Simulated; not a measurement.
The system is EuZn2P2.

```
Eu Zn P
1.0
     4.06419    0.00000    0.00000
    -2.03209    3.51969    0.00000
     0.00000    0.00000    6.91073
Eu Zn P
1 2 2
Direct
  0.00000 0.00000 0.00000
  0.33333 0.66667 0.63406
  0.66667 0.33333 0.36594
  0.33333 0.66667 0.27023
  0.66667 0.33333 0.72977
```

The cell is a database's computed one.

Alike in all runs: program unnamed; functional PBEsol; potentials or basis built-in PAW; cutoff 420 eV (not typed: the program's choice for these potentials); k mesh 6 × 6 × 4; occupations fermi-dirac, width 0.05 eV.

**Question.** Only the start or the spin constraint differs. Which run ends lowest in energy?
A. collinear spin, ferromagnetic start of up to 10.5 μB; fixed moment 10.5
B. collinear spin, ferromagnetic start of up to 1.8 μB; fixed moment 1.8
C. collinear spin, ferromagnetic start of up to 7 μB; fixed moment 7
D. collinear spin, ferromagnetic start of up to 3.5 μB; fixed moment 3.5
E. collinear spin, ferromagnetic start of up to 5.2 μB; fixed moment 5.2
F. collinear spin, ferromagnetic start of up to 8.8 μB; fixed moment 8.8

**Answer.** C.

```csv
start,free energy over the lowest (meV/atom),net moment (μB),site or absolute moments (μB),gap
"collinear spin, ferromagnetic start of up to 10.5 μB; fixed moment 10.5",973.0,10.50,Eu +7.08; Zn +0.18; P +0.49,-
"collinear spin, ferromagnetic start of up to 5.2 μB; fixed moment 5.2",258.6,5.20,Eu +6.23; Zn -0.07; P -0.15,-
"collinear spin, ferromagnetic start of up to 14 μB; fixed moment 14",2568.1,14.00,Eu +7.32; Zn +0.40; P +1.01,-
"collinear spin, ferromagnetic start of up to 3.5 μB; fixed moment 3.5",747.1,3.50,Eu +5.60; Zn -0.13; P -0.30,-
"collinear spin, ferromagnetic start of up to 8.8 μB; fixed moment 8.8",389.1,8.80,Eu +6.93; Zn +0.09; P +0.24,-
"collinear spin, ferromagnetic start of up to 7 μB; fixed moment 7",0.0,7.00,Eu +6.72; Zn +0.01; P -0.02,-
"collinear spin, program default start; fixed moment 0",1397.4,0.00,-,-
"collinear spin, ferromagnetic start of up to 1.8 μB; fixed moment 1.8",961.4,1.80,Eu +2.17; Zn -0.03; P -0.03,-
```

All polarised runs hold their moment fixed, so the table maps the energy against it. A still lower state may exist.

Caveats: spin-orbit coupling is left out, which moves the levels of the heavy elements; the total moment is fixed, so each spin has its own Fermi level; without U or exact exchange the f levels are misplaced, which can close gaps and shift moments and volumes; a cell with one magnetic atom can't hold antiferromagnetic order, which such compounds often take (some runs).

Cost: 8 timed runs behind this (PBEsol single point; inputs of 5 atoms) needed 7.1 to 17 s of wall time each (median 9.8 s), on 2 threads of Arm Neoverse V2. Launch command: `dft run input.yaml --threads 2 --pin off --max-ram 5632MiB --backend cpu --events-out ev --progress --plain --runs-dir out`. The hosts were shared, and the program was a development build.
